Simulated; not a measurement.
Runs of the program on NbRu. The structure is cubic, space group Pm-3m (No. 221). The conventional cell has a = 3.184 Å, b = 3.184 Å, c = 3.184 Å, α = 90.00°, β = 90.00°, γ = 90.00°. Ru (site symmetry m-3m) has 8 Nb at 2.76 Å as nearest neighbours. Around Nb (site symmetry m-3m) lie 8 Ru at 2.76 Å.

```tsv
task	level	spin	cell	k mesh	smearing	points for each segment of the path	gap on the mesh (eV)	pressure (GPa)	relaxed volume (Å³/atom)
single point	PBE	off	as given	8 × 8 × 8	gaussian 0.011 eV	-	none	-2.2	-
band structure	LDA	SOC, no magnetisation	as given	6 × 6 × 6	fermi-dirac 0.05 eV	14	none	(c)	-
relaxation of cell and atoms	PBE	off	relaxed	8 × 8 × 8	fermi-dirac 0.05 eV	-	none	0.0	15.99
band structure	LDA	off	as given	8 × 8 × 8	fermi-dirac 0.05 eV	14	none	-14.2	-
relaxation of cell and atoms	PBEsol	off	relaxed	8 × 8 × 8	fermi-dirac 0.05 eV	-	none	0.0	15.48
band structure	PBE	SOC, no magnetisation	as given	6 × 6 × 6	fermi-dirac 0.05 eV	14	none	-1.7	-
relaxation of cell and atoms	LDA	off	relaxed	8 × 8 × 8	fermi-dirac 0.05 eV	-	none	0.0	(a)
band structure	PBE	off	as given	8 × 8 × 8	fermi-dirac 0.05 eV	14	none	(b)	-
```

Alike in all rows: potentials or basis built-in PAW; cutoff (eV) 420.

Problem. Estimate the missing entries.

Solution. (a) 15.19; (b) -2.1; (c) -13.8.

Caveats: the PAW data sets come from PBE, with cores solved anew for the run's functional, which leaves a small shift of forces and pressure (some runs); the plane-wave basis is chosen anew once the cell has moved, so the energies of steps on either side of that aren't comparable (some runs).

A k mesh can miss the band edges, and rows without SOC leave out spin-orbit coupling on Nb, Ru.

A gap of «none» marks a metal or a gap under the smearing width.

Cost: 8 timed runs behind this (inputs of 2 atoms) took 1.1 to 11 s of wall time each (median 1.8 s), on 2 threads of AMD EPYC 9R45 (Zen 5) or Arm Neoverse V1. Of these: PBE single point, 1.1 s; LDA cell relaxation, 1.3 s; PBE band structure, 1.6 s; LDA band structure, 2 s; PBE cell relaxation, 4.7 s; PBE band structure with spin-orbit coupling, 11 s. This isn't a like-for-like benchmark. The hosts were shared, so the times are rough. The program was a development build.
